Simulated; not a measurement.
**TiTeSe under changes of volume**

One of the cells (26.010 Å³/atom); the others are scaled copies at fixed shape and fractional positions:

```
CELL_PARAMETERS angstrom
3.68513 0.00000 0.00000
-1.84256 3.19141 0.00000
0.00000 0.00000 6.63475
ATOMIC_POSITIONS crystal
Te 0.66667 0.33333 0.25167
Se 0.33333 0.66667 0.76962
Ti 0.00000 0.00000 0.97872
```

The cell comes from a database or a generator and needn't be the stable form of this composition.

| Item | Value |
| --- | --- |
| Program | unnamed code |
| Functional | PBEsol |
| Potentials or basis | all-electron LAPW, scalar-relativistic |
| Cutoff | 270 eV (chosen from the basis error) |
| Basis error allowed | 0.001 eV/atom |
| k mesh | 8 × 8 × 4 |
| Occupations | fermi-dirac, width 0.05 eV |
| Spin | no spin polarisation |

```tsv
volume (Å³/atom)	energy over the lowest point (meV/atom)	pressure (GPa)	largest force (eV/Å)
24.449	?	?	?
24.970	0.00	0.1	0.395
25.490	2.15	-1.4	0.186
26.010	8.73	-2.7	0.104
26.530	19.27	-3.8	0.283
27.050	33.40	-4.9	0.451
27.571	50.73	-5.8	0.606
```

Problem. What does the run at 24.449 Å³/atom give?

Solution. Energy over the lowest point 2.78 meV/atom; pressure 1.7 GPa; largest force 0.621 eV/Å.

Worked out: A Birch-Murnaghan fit of order 3 (a polynomial in V^(-2/3)) to the other rows has its minimum at 24.99 Å³/atom with B0 = V·E''(V) = 73 GPa and B' = 4.3 at fixed shape and positions, which overstates the stiffness. It gives 2.81 meV/atom at 24.449 Å³/atom, against the run's 2.78, and -dE/dV = 1.7 GPa, against 1.7.

Energies are extrapolated to zero smearing.

Caveats: this functional lacks dispersion, which binds the layers, so the pressure and a relaxed spacing across them are unreliable.

The runs don't all hold the same shells in valence.

Time and hardware: 7 timed runs behind this (PBEsol single point; inputs of 3 atoms) took 14 to 17 s of wall time each (median 15 s), on 2 threads of Intel Xeon Platinum 8488C (Sapphire Rapids). Launch command: `dft run input.yaml --threads 2 --pin off --max-ram 8192MiB --backend cpu --events-out ev --progress --plain --runs-dir out`. The hosts were shared, so the times are rough. The program was a development build.
